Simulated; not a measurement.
TiW:

```
W Ti
1.0
     1.59373   -2.25463    0.00000
     1.59373    2.25463    0.00000
     0.00000    0.00000    4.46812
W Ti
1 1
Direct
  0.50000 0.50000 0.50000
  0.00000 0.00000 0.00000
```

The cell comes from a database or a generator and needn't be the stable form of this composition.

| Property | Result |
| --- | --- |
| Program | unnamed code |
| Task | single point |
| Functional | PBEsol |
| Potentials or basis | all-electron LAPW, scalar-relativistic |
| Cutoff | 281 eV (chosen from the basis error) |
| Basis error allowed | 0.001 eV/atom |
| k mesh | 10 × 10 × 6 |
| Occupations | fermi-dirac, width 0.05 eV |
| Spin | no spin polarisation |

On this cell: pressure -5.2 GPa; largest force under 0.003 eV/Å; band gap on the k mesh none (metal or under the smearing width).

The same run follows on a disturbed copy (atoms moved at random, drawn with an rms of 0.05 Å):

```
W Ti
1.0
     1.59373   -2.25463    0.00000
     1.59373    2.25463    0.00000
     0.00000    0.00000    4.46812
W Ti
1 1
Cartesian
  1.6046 -0.0651 2.2379
  0.0312 0.0172 -0.0653
```

What does the disturbed cell give?

The energy (extrapolated to zero smearing) moves by +14.4 meV/atom; pressure -4.7 GPa; largest force 0.568 eV/Å; band gap on the k mesh none (metal or under the smearing width).

Forces on the atoms (eV/Å):
```
W    0.125  0.251 -0.494
Ti  -0.125 -0.251  0.494
```

Stress tensor (GPa, compression positive):
```
-4.87 -0.08 -0.05
-0.08 -4.32 -0.22
-0.05 -0.22 -4.94
```

Timing: of two timed runs behind this (PBEsol single point; inputs of 2 atoms), the shorter took 48 s of wall time and the longer 3.7 min, on one thread of Arm Neoverse V1. Launch command: `dft run input.yaml --threads 1 --pin off --max-ram 3072MiB --backend cpu --events-out ev --progress --plain --runs-dir out`. The hosts were shared, and the program was a development build.
